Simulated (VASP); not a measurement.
# ScAl2 (Fd-3m) in VASP: reference runs

Reference runs on ScAl2: the cell as given and a disturbed copy.

Program: VASP 6.6.1. These are calculated values, not measurements. Logs are shortened: lines on timing, memory, paths and dates and some standing lists are left out, and cuts for length are marked.

## 1. The crystal as given

The structure is cubic, space group Fd-3m (No. 227). Conventional cell: a = 7.555 Å, b = 7.555 Å, c = 7.555 Å, α = 90.00°, β = 90.00°, γ = 90.00°. Sc (site symmetry -43m) has 12 Al at 3.13 Å and 4 Sc at 3.27 Å as nearest neighbours. Around Al (site symmetry -3m) lie 6 Al at 2.67 Å.

The cell comes from a database or a generator and needn't be the stable form of this composition.

## 2. Single point, PBE

Contents of INCAR:

```
SYSTEM = ScAl2
PREC = Accurate ; ENCUT = 520
EDIFF = 1E-7 ; ISMEAR = -1
SIGMA = 0.05 ; LREAL = .False.
LASPH = .True. ; NELM = 100
ALGO = Normal ; ISIF = 2
LWAVE = .False. ; LCHARG = .True.
GGA = PE ; LELF = .True.
LVHAR = .True. ; NBANDS = 26
```

Contents of KPOINTS:

```
regular mesh
0
Gamma
  6 6 6
  0 0 0
```

Contents of POSCAR:

```
ScAl2
1.0
    0.0000000000      3.7776526849      3.7776526849
    3.7776526849      0.0000000000      3.7776526849
    3.7776526849      3.7776526849      0.0000000000
Sc Al
2 4
Direct
    0.2500000000      0.2500000000      0.2500000000
    0.0000000000      0.0000000000      0.0000000000
    0.6250000000      0.6250000000      0.1250000000
    0.6250000000      0.1250000000      0.6250000000
    0.1250000000      0.6250000000      0.6250000000
    0.6250000000      0.6250000000      0.6250000000
```

Potentials or basis: VASP PAW PBE potentials, release 64 (Sc_sv, Al).

On the command line:

```
$ cat potpaw_PBE.64/Sc_sv/POTCAR potpaw_PBE.64/Al/POTCAR > POTCAR
$ mpirun -np 1 vasp_std > vasp.out
```

OUTCAR:

```text
SYSTEM = ScAl2
   PREC = Accurate
   ENCUT = 520
   EDIFF = 1E-7
   ISMEAR = -1
   LREAL = .False.
   LASPH = .True.
   NELM = 100
   ISIF = 2
   GGA = PE

 ion  position               nearest neighbor table
   1  0.250  0.250  0.250-   6 3.13   5 3.13   4 3.13   4 3.13   5 3.13   3 3.13   3 3.13   4 3.13
                             6 3.13   3 3.13   5 3.13   6 3.13   2 3.27   2 3.27   2 3.27   2 3.27
   2  0.000  0.000  0.000-   4 3.13   5 3.13   6 3.13   3 3.13   3 3.13   6 3.13   4 3.13   5 3.13
                             6 3.13   3 3.13   4 3.13   5 3.13   1 3.27   1 3.27   1 3.27   1 3.27
   3  0.625  0.625  0.125-   6 2.67   4 2.67   5 2.67   6 2.67   4 2.67   5 2.67   1 3.13   2 3.13
                             2 3.13   1 3.13   2 3.13   1 3.13
   4  0.625  0.125  0.625-   6 2.67   3 2.67   3 2.67   5 2.67   6 2.67   5 2.67   2 3.13   1 3.13
                             1 3.13   2 3.13   1 3.13   2 3.13
   5  0.125  0.625  0.625-   6 2.67   3 2.67   4 2.67   3 2.67   4 2.67   6 2.67   1 3.13   2 3.13
                             1 3.13   2 3.13   1 3.13   2 3.13
   6  0.625  0.625  0.625-   3 2.67   4 2.67   5 2.67   3 2.67   4 2.67   5 2.67   2 3.13   1 3.13
                             2 3.13   1 3.13   2 3.13   1 3.13

  LATTYP: Found a face centered cubic cell.
 ALAT       =     7.5553053698

  Lattice vectors:

 A1 = (   0.0000000000,   3.7776526849,   3.7776526849)
 A2 = (   3.7776526849,   0.0000000000,   3.7776526849)
 A3 = (   3.7776526849,   3.7776526849,   0.0000000000)

Analysis of symmetry for initial positions (statically):
=====================================================================
 Subroutine PRICEL returns:
 Original cell was already a primitive cell.

 Routine SETGRP: Setting up the symmetry group for a
 face centered cubic supercell.

 Subroutine GETGRP returns: Found 48 space group operations
 (whereof 24 operations were pure point group operations)
 out of a pool of 48 trial point group operations.

The static configuration has the point symmetry T_d .
 The point group associated with its full space group is O_h .

Analysis of symmetry for dynamics (positions and initial velocities):
=====================================================================
 Subroutine PRICEL returns:
 Original cell was already a primitive cell.

 Routine SETGRP: Setting up the symmetry group for a
 face centered cubic supercell.

 Subroutine GETGRP returns: Found 48 space group operations
 (whereof 24 operations were pure point group operations)
 out of a pool of 48 trial point group operations.

The dynamic configuration has the point symmetry T_d .
 The point group associated with its full space group is O_h .

 Subroutine INISYM returns: Found 48 space group operations
 (whereof 24 operations are pure point group operations),
 and found     1 'primitive' translations

----------------------------------------------------------------------------------------

                                     Primitive cell

  volume of cell :     107.8192

  direct lattice vectors                    reciprocal lattice vectors
     0.000000000  3.777652685  3.777652685    -0.132357324  0.132357324  0.132357324
     3.777652685  0.000000000  3.777652685     0.132357324 -0.132357324  0.132357324
     3.777652685  3.777652685  0.000000000     0.132357324  0.132357324 -0.132357324

  length of vectors
     5.342407661  5.342407661  5.342407661     0.229249610  0.229249610  0.229249610

  position of ions in fractional coordinates (direct lattice)
     0.250000000  0.250000000  0.250000000
     0.000000000  0.000000000  0.000000000
     0.625000000  0.625000000  0.125000000
     0.625000000  0.125000000  0.625000000
     0.125000000  0.625000000  0.625000000
     0.625000000  0.625000000  0.625000000

  ion indices of the primitive-cell ions
   primitive index   ion index
                 1           1
                 2           2
                 3           3
                 4           4
                 5           5
                 6           6

----------------------------------------------------------------------------------------

 KPOINTS: regular mesh

Automatic generation of k-mesh.
 Grid dimensions read from file:
 generate k-points for:    6    6    6

 Generating k-lattice:

  Cartesian coordinates                     Fractional coordinates (reciprocal lattice)
    -0.022059554  0.022059554  0.022059554     0.166666667  0.000000000  0.000000000
     0.022059554 -0.022059554  0.022059554     0.000000000  0.166666667  0.000000000
     0.022059554  0.022059554 -0.022059554     0.000000000  0.000000000  0.166666667

  Length of vectors
     0.038208268  0.038208268  0.038208268

  Shift w.r.t. Gamma in fractional coordinates (k-lattice)
     0.000000000  0.000000000  0.000000000

 Subroutine IBZKPT returns following result:
 ===========================================

 Found     16 irreducible k-points:

 Following reciprocal coordinates:
            Coordinates               Weight
  0.000000  0.000000  0.000000      1.000000
  0.166667  0.000000  0.000000      8.000000
  0.333333  0.000000  0.000000      8.000000
  0.500000  0.000000  0.000000      4.000000
  0.166667  0.166667  0.000000      6.000000
  0.333333  0.166667  0.000000     24.000000
[... 8 lines left out ...]
 -0.333333  0.333333  0.166667     24.000000
 -0.333333  0.500000  0.166667     12.000000
   k-points           NKPTS =     16   k-points in BZ     NKDIM =     16   number of bands    NBANDS=     26
   number of dos      NEDOS =    301   number of ions     NIONS =      6
   total plane-waves  NPLWV =  64000
   dimension x,y,z NGX =    40 NGY =   40 NGZ =   40
   dimension x,y,z NGXF=    80 NGYF=   80 NGZF=   80
   ions per type =               2   4
   NGX,Y,Z   is equivalent  to a cutoff of  12.45, 12.45, 12.45 a.u.
   NGXF,Y,Z  is equivalent  to a cutoff of  24.89, 24.89, 24.89 a.u.
 SYSTEM =  ScAl2
   PREC   = accura    normal or accurate (medium, high low for compatibility)
   ISTART =      0    job   : 0-new  1-cont  2-samecut
   ICHARG =      2    charge: 1-file 2-atom 10-const
   ISPIN  =      1    spin polarized calculation?
   LNONCOLLINEAR =      F non collinear calculations
   LSORBIT =      F    spin-orbit coupling
   LASPH  =      T    aspherical Exc in radial PAW
   ENCUT  =  520.0 eV  38.22 Ry    6.18 a.u.   9.93  9.93  9.93*2*pi/ulx,y,z
   NELM   =    100;   NELMIN=  2; NELMDL= -5     # of ELM steps
   EDIFF  = 0.1E-06   stopping-criterion for ELM
   LREAL  =      F    real-space projection
   EDIFFG = 0.1E-05   stopping-criterion for IOM
   NSW    =      0    number of steps for IOM
   IBRION =     -1    ionic relax: 0-MD 1-quasi-New 2-CG
   NFREE  =      0    steps in history (QN), initial steepest desc. (CG)
   ISIF   =      2    stress and relaxation
   ISYM   =      2    0-nonsym 1-usesym 2-fastsym
   POTIM  = 0.5000    time-step for ionic-motion
   TEBEG  =    0.0;   TEEND  =   0.0 temperature during run
   PSTRESS=    0.0 pullay stress
   NELECT =      34.0000    total number of electrons
   NUPDOWN=      -1.0000    fix difference up-down
   EMIN   =  10.00;   EMAX   =-10.00  energy-range for DOS
   EFERMI =   0.00;   METHOD = LEGACY
   ISMEAR =    -1;   SIGMA  =   0.05  broadening in eV -4-tet -1-fermi 0-gaus
   EFERMI_NEDOS =   21; number of points for ismear=-14 and -15
   IALGO  =     38    algorithm
   IMIX   =      4    mixing-type and parameters
     AMIX     =   0.40;   BMIX     =  1.00
     AMIX_MAG =   1.60;   BMIX_MAG =  1.00
  volume/ion in A,a.u.               =      17.97       121.27
  Fermi-wavevector in a.u.,A,eV,Ry     =   1.114301  2.105723 16.893895  1.241666
  Thomas-Fermi vector in A             =   2.250894
   LORBIT       =      0    0 simple, 1 ext, 2 COOP (PROOUT), +10 PAW based schemes
   GGA     = PE    functional components
   LHFCALC =     F    Hartree Fock is set to
   AEXX    =    0.0000 exact exchange contribution
   IVDW    =     0    specifies the selected vdW correction
   LEPSILON=     F    determine dielectric tensor
   LRPA    =     F    only Hartree local field effects (RPA)
 non-spin polarized calculation
  energy-cutoff  :      520.00
  volume of cell :      107.82
 maximum number of plane-waves:      2914
   NGX = 19   NGY = 19   NGZ = 19

 number of electron      33.9999997 magnetization

 Free energy of the ion-electron system (eV)
  ---------------------------------------------------
  ext. energy  EPLUGINS =         0.00000000
  ---------------------------------------------------
  free energy    TOTEN  =       -30.41101117 eV

  energy without entropy =      -30.38533249  energy(sigma->0) =      -30.39817183

 E-fermi :   6.5006     XC(G=0): -10.3177

 val. band max:        6.4544983276   @ k =   0.5000   0.1667   0.0000
 cond. band min:       6.5428081972   @ k =   0.3333   0.3333   0.0000
 fundamental gap:      0.0883098696
 Fermi energy:         6.5005626790

 k-point     1 :       0.0000    0.0000    0.0000
  band No.  band energies     occupation
      1     -42.8444      2.00000
      2     -42.8052      2.00000
      3     -21.5257      2.00000
      4     -21.5257      2.00000
      5     -21.5257      2.00000
      6     -21.4187      2.00000
[... 18 lines left out ...]
     25       9.9343      0.00000
     26       9.9343      0.00000

 k-point     2 :       0.1667    0.0000    0.0000
  band No.  band energies     occupation
      1     -42.8425      2.00000
      2     -42.8072      2.00000
      3     -21.5291      2.00000
      4     -21.5291      2.00000
      5     -21.5256      2.00000
      6     -21.4198      2.00000
[... 18 lines left out ...]
     25       9.6094      0.00000
[... 376 lines left out ...]
     25       9.7095      0.00000
     26      10.1722      0.00000

 k-point    16 :      -0.3333    0.5000    0.1667
  band No.  band energies     occupation
      1     -42.8248      2.00000
      2     -42.8248      2.00000
      3     -21.5515      2.00000
      4     -21.5515      2.00000
      5     -21.4737      2.00000
      6     -21.4737      2.00000
[... 18 lines left out ...]
     25      10.4999      0.00000
     26      10.5062      0.00000

------------------------ aborting loop because EDIFF is reached ----------------------------------------

  FORCE on cell =-STRESS in cart. coord.  units (eV):
  Direction    XX          YY          ZZ          XY          YZ          ZX
  --------------------------------------------------------------------------------------
  -------------------------------------------------------------------------------------
  Total        0.7761273      0.7761273      0.7761273      0.0000000      0.0000000      0.0000000
  in kB       11.5331375     11.5331375     11.5331375      0.0000000      0.0000000      0.0000000
  external PRESSURE =      11.5331375 kB  Pullay stress =       0.0000000 kB

 VOLUME and BASIS-vectors are now :
 -----------------------------------------------------------------------------
  energy-cutoff  :      520.00
  volume of cell :      107.82
      direct lattice vectors                 reciprocal lattice vectors
     0.000000000  3.777652685  3.777652685    -0.132357324  0.132357324  0.132357324
     3.777652685  0.000000000  3.777652685     0.132357324 -0.132357324  0.132357324
     3.777652685  3.777652685  0.000000000     0.132357324  0.132357324 -0.132357324

 POSITION                                       TOTAL-FORCE (eV/Angst)
 -----------------------------------------------------------------------------------
      1.88883      1.88883      1.88883        -0.000000     -0.000000     -0.000000
      0.00000      0.00000      0.00000         0.000000      0.000000      0.000000
      2.83324      2.83324      4.72207         0.000000     -0.000000      0.000000
      2.83324      4.72207      2.83324         0.000000     -0.000000      0.000000
      4.72207      2.83324      2.83324         0.000000     -0.000000      0.000000
      4.72207      4.72207      4.72207         0.000000     -0.000000      0.000000
 -----------------------------------------------------------------------------------
    total drift:                               -0.000000     -0.000000      0.000000

  FREE ENERGIE OF THE ION-ELECTRON SYSTEM (eV)
  ---------------------------------------------------
  free  energy   TOTEN  =       -30.4110111661 eV

  energy  without entropy=      -30.3853324905  energy(sigma->0) =      -30.39817183
```

Run time: 41 s. Hardware: 1 thread of Intel Xeon Platinum 8559C (Emerald Rapids), shared host; peak memory 0.24 GiB.

Results:

```
Free energy            : -30.4110 eV
Pressure               : 1.2 GPa
Band gap on the k mesh : none (metal or under the smearing width)
```

## 3. Single point, PBE (atoms moved at random, drawn with an rms of 0.05 Å)

Contents of INCAR:

```
ALGO = Normal ; EDIFF = 1E-7
ENCUT = 520 ; GGA = PE
ISIF = 2 ; ISMEAR = -1
LASPH = True ; LCHARG = True
LELF = True ; LREAL = False
LVHAR = True ; LWAVE = False
NBANDS = 26 ; NELM = 100
PREC = Accurate ; SIGMA = 0.05
```

Contents of KPOINTS:

```
k-points
0
Gamma
  6 6 6
```

Contents of POSCAR:

```
ScAl2
1.0
    0.0000000000      3.7776526849      3.7776526849
    3.7776526849      0.0000000000      3.7776526849
    3.7776526849      3.7776526849      0.0000000000
Sc Al
2 4
Direct
    0.2620830000      0.2545210000      0.2472990000
    0.0126500000      0.0013000000     -0.0072180000
    0.6102530000      0.6270770000      0.1262230000
    0.6230700000      0.1299610000      0.6124210000
    0.1202950000      0.6291400000      0.6264250000
    0.6267990000      0.6142260000      0.6316400000
```

Potentials or basis: VASP PAW PBE potentials, release 64 (Sc_sv, Al).

On the command line:

```
$ cat potpaw_PBE.64/Sc_sv/POTCAR potpaw_PBE.64/Al/POTCAR > POTCAR
$ mpirun -np 1 vasp_std > vasp.out
```

OUTCAR:

```text
EDIFF = 1E-7
   ENCUT = 520
   GGA = PE
   ISIF = 2
   ISMEAR = -1
   LASPH = True
   LREAL = False
   NELM = 100
   PREC = Accurate

 ion  position               nearest neighbor table
   1  0.262  0.255  0.247-   3 3.01   4 3.02   6 3.05   5 3.11   3 3.14   6 3.14   5 3.15   6 3.17
                             5 3.17   4 3.18   4 3.20   3 3.25   2 3.25   2 3.26   2 3.27   2 3.30
   2  0.013  0.001  0.993-   3 3.03   4 3.07   6 3.10   6 3.10   5 3.11   4 3.12   5 3.12   5 3.13
                             3 3.16   4 3.21   6 3.22   3 3.24   1 3.25   1 3.26   1 3.27   1 3.30
   3  0.610  0.627  0.126-   4 2.63   6 2.63   5 2.65   5 2.70   6 2.71   4 2.72   1 3.01   2 3.03
                             1 3.14   2 3.16   2 3.24   1 3.25
   4  0.623  0.130  0.612-   3 2.63   6 2.65   5 2.67   5 2.68   6 2.70   3 2.72   1 3.02   2 3.07
                             2 3.12   1 3.18   1 3.20   2 3.21
   5  0.120  0.629  0.626-   3 2.65   6 2.66   4 2.67   4 2.68   6 2.68   3 2.70   2 3.11   1 3.11
                             2 3.12   2 3.13   1 3.15   1 3.17
   6  0.627  0.614  0.632-   3 2.63   4 2.65   5 2.66   5 2.68   4 2.70   3 2.71   1 3.05   2 3.10
                             2 3.10   1 3.14   1 3.17   2 3.22

  LATTYP: Found a face centered cubic cell.
 ALAT       =     7.5553053698

  Lattice vectors:

[... 194 lines left out ...]
  band No.  band energies     occupation
      1     -42.8387      2.00000
      2     -42.7991      2.00000
      3     -21.5265      2.00000
      4     -21.5232      2.00000
      5     -21.5164      2.00000
      6     -21.4180      2.00000
[... 685 lines left out ...]
     25       9.5235      0.00000
     26       9.6370      0.00000

 [... further k-points ...]

------------------------ aborting loop because EDIFF is reached ----------------------------------------

  FORCE on cell =-STRESS in cart. coord.  units (eV):
  Direction    XX          YY          ZZ          XY          YZ          ZX
  --------------------------------------------------------------------------------------
  -------------------------------------------------------------------------------------
  Total        0.8418894      0.9892870      1.0021016      0.0051627      0.0147720     -0.0134673
  in kB       12.5103520     14.7006591     14.8910816      0.0767166      0.2195099     -0.2001215
  external PRESSURE =      14.0340309 kB  Pullay stress =       0.0000000 kB

 VOLUME and BASIS-vectors are now :
 -----------------------------------------------------------------------------
  energy-cutoff  :      520.00
  volume of cell :      107.82
      direct lattice vectors                 reciprocal lattice vectors
     0.000000000  3.777652685  3.777652685    -0.132357324  0.132357324  0.132357324
     3.777652685  0.000000000  3.777652685     0.132357324 -0.132357324  0.132357324
     3.777652685  3.777652685  0.000000000     0.132357324  0.132357324 -0.132357324

 POSITION                                       TOTAL-FORCE (eV/Angst)
 -----------------------------------------------------------------------------------
      1.89570      1.92427      1.95155        -0.108311     -0.245412     -0.359798
      3.75530      3.79817      0.05270         0.120497     -0.148713     -0.248641
      2.84571      2.78215      4.67420         0.008500      0.173680      0.479451
      2.80446      4.66726      2.84469        -0.005392      0.350413     -0.125401
      4.74309      2.82085      2.83111         0.042461      0.088659      0.040127
      4.70645      4.75395      4.68816        -0.057756     -0.218627      0.214262
 -----------------------------------------------------------------------------------
    total drift:                                0.000102     -0.000048      0.000173

  FREE ENERGIE OF THE ION-ELECTRON SYSTEM (eV)
  ---------------------------------------------------
  free  energy   TOTEN  =       -30.3532861184 eV

  energy  without entropy=      -30.3275454559  energy(sigma->0) =      -30.34041579
```

stdout:

```text
POSCAR found type information on POSCAR ScAl
 POSCAR found :  2 types and       6 ions
 scaLAPACK will be used
 LDA part: xc-table for (Slater+PW92), standard interpolation
 POSCAR, INCAR and KPOINTS ok, starting setup
 FFT: planning ... GRIDC
 FFT: planning ... GRID_SOFT
 FFT: planning ... GRID
 WAVECAR not read
 entering main loop
```

Run time: 3.9 min. Hardware: 1 thread of Intel Xeon Platinum 8559C (Emerald Rapids), shared host; peak memory 0.41 GiB.

What came out:

| Quantity | Value |
| --- | --- |
| Free energy | -30.3533 eV |
| Pressure | 1.4 GPa |
| Largest force | 0.510 eV/Å |
| Band gap on the k mesh | none (metal or under the smearing width) |

Forces in eV/Å, atoms in the order of the input:
```
Sc  -0.108 -0.245 -0.360
Sc   0.120 -0.149 -0.249
Al   0.009  0.174  0.479
Al  -0.005  0.350 -0.125
Al   0.042  0.089  0.040
Al  -0.058 -0.219  0.214
```

Stress tensor (GPa, compression positive):
```
 1.25  0.01 -0.02
 0.01  1.47  0.02
-0.02  0.02  1.49
```

Levels at points of the mesh, in eV from the Fermi level:
| k point | band 14 | band 15 | band 16 | band 17 | band 18 | band 19 | band 20 | band 21 |
| --- | --- | --- | --- | --- | --- | --- | --- | --- |
| (0.00, 0.00, 0.00) | -2.40 | -2.37 | -2.35 | -1.67 | -1.65 | 0.39 | 2.11 | 2.13 |
| (0.50, 0.00, 0.00) | -1.86 | -1.84 | -0.32 | -0.13 | -0.11 | 1.65 | 1.70 | 1.97 |
| (0.00, 0.50, 0.00) | -1.86 | -1.85 | -0.33 | -0.13 | -0.11 | 1.68 | 1.72 | 1.98 |
| (0.00, 0.00, 0.50) | -1.86 | -1.85 | -0.33 | -0.13 | -0.12 | 1.70 | 1.73 | 1.97 |
| (0.50, 0.50, 0.50) | -1.84 | -1.83 | -0.31 | -0.12 | -0.10 | 1.61 | 1.64 | 1.97 |
| (0.50, 0.50, 0.00) | -3.50 | 0.21 | 0.32 | 0.66 | 0.68 | 0.84 | 0.86 | 1.08 |
| (0.00, 0.50, 0.50) | -3.51 | 0.20 | 0.30 | 0.67 | 0.72 | 0.83 | 0.87 | 1.05 |
| (0.50, 0.00, 0.50) | -3.50 | 0.24 | 0.29 | 0.67 | 0.71 | 0.83 | 0.86 | 1.06 |
